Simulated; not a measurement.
Space group Pm-3m (No. 221). a = 4.180 Å, b = 4.180 Å, c = 4.180 Å, α = 90.00°, β = 90.00°, γ = 90.00°
```csv
atom,site,symmetry,x,y,z
W,3c,4/mm.m,0.5000,0.5000,0.0000
N,1b,m-3m,0.5000,0.5000,0.5000
N,3d,4/mm.m,0.5000,0.0000,0.0000
```

Equation of state of this W3N4 structure (not necessarily the ground state), with shape and atoms relaxed at each volume where symmetry leaves them free. It has no gap at any of these volumes. Computed with DFT PBEsol, scalar-relativistic, plane waves, PAW.

Plane waves to 420 eV, a k mesh through Γ of 8×8×8 on the computed 7-atom cell and Gaussian smearing (0.10 eV); no spin polarisation.

| V (Å³/atom) | E − E(largest V) (meV/atom) | P (GPa) |
| --- | --- | --- |
| 9.181 | 118.17 | 63.27 |
| 9.494 | 14.54 | 43.37 |
| 9.807 | -53.28 | 26.49 |
| 10.120 | -90.62 | 12.16 |
| 10.433 | -102.13 | 0.00 |
| 10.746 | -91.73 | -10.33 |
| 11.058 | -62.76 | -19.08 |
| 11.476 | 0.00 | -28.71 |

**Question.** Fit a third-order Birch–Murnaghan equation to E(V).

**Answer.** V0 = 10.43 Å³/atom, B0 = 373 GPa, B0' = 4.4.

Spin-orbit coupling is left out, which matters for the bands of heavy elements.

Wall times with 7 atoms in the input, where recorded: PBEsol single point (7 runs), 1.1 to 1.5 s each on 2 threads of AMD EPYC 9R45 (Zen 5); PBEsol cell relaxation, 14 s on 2 threads of Arm Neoverse V1. Each time covers all that its run computed. The hosts were shared, so the times are rough. The program was a development build.
